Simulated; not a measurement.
Write the native input for the program that does the following.

| Property | Result |
| --- | --- |
| Task | single point |
| Functional | HSE06 form with a typed share of exact exchange |
| Potentials or basis | built-in PAW |
| Cutoff | 420 eV (not typed: the program's choice for these potentials) |
| k mesh | 4 × 4 × 4 |
| Occupations | fermi-dirac, width 0.05 eV |
| Spin | no spin polarisation |
| Screening (1/Å) | 0.2 |
| Share of exact exchange | 0.3 |

Crystal: AgI.

```
I Ag
1.0
     0.00000    3.23650    3.23650
     3.23650    0.00000    3.23650
     3.23650    3.23650    0.00000
I Ag
1 1
Direct
  0.75000 0.75000 0.75000
  0.00000 0.00000 0.00000
```

Measurements of this composition are mostly on another form, of space group No. 229.

The input as run:

input.yaml

```yaml
crystal:
  lattice:
    - [0.0, 3.2365, 3.2365]
    - [3.2365, 0.0, 3.2365]
    - [3.2365, 3.2365, 0.0]
  atoms:
    - { symbol: I, position: [0.75, 0.75, 0.75] }
    - { symbol: Ag, position: [0.0, 0.0, 0.0] }
hamiltonian:
  xc: { exchange: pbe, correlation: pbe, exx: { coeff: 0.3, omega: 0.2 } }
  pseudopotentials: { kind: paw }
kpoints:
  mp_grid: { grid: [4, 4, 4] }
scf:
  occupations: { method: fermi_dirac, width: 0.05 }
output:
  forces: true
  stress: true
  eigenvalues: true
```

Potentials or basis: built-in PAW.

The run is started by

```bash
$ dft run input.yaml --threads 2 --pin off --max-ram 5632MiB --backend cpu --events-out ev --progress --plain --runs-dir out
```

Results of the run:

The pressure is 2.2 GPa. The band gap on the k mesh is 2.76 eV, direct.

Caveat: the k mesh is coarse (spacing up to 0.42 Å⁻¹), so the values aren't converged, least of all with exact exchange; spin-orbit coupling is left out, which moves the levels of the heavy elements; the PAW data sets come from PBE, with cores solved anew for the run's functional, which leaves a small shift of forces and pressure; the thresholds are loose for stress.

Run time: 13 s on 2 threads of Arm Neoverse V1, on a shared host, peak memory 0.87 GiB.
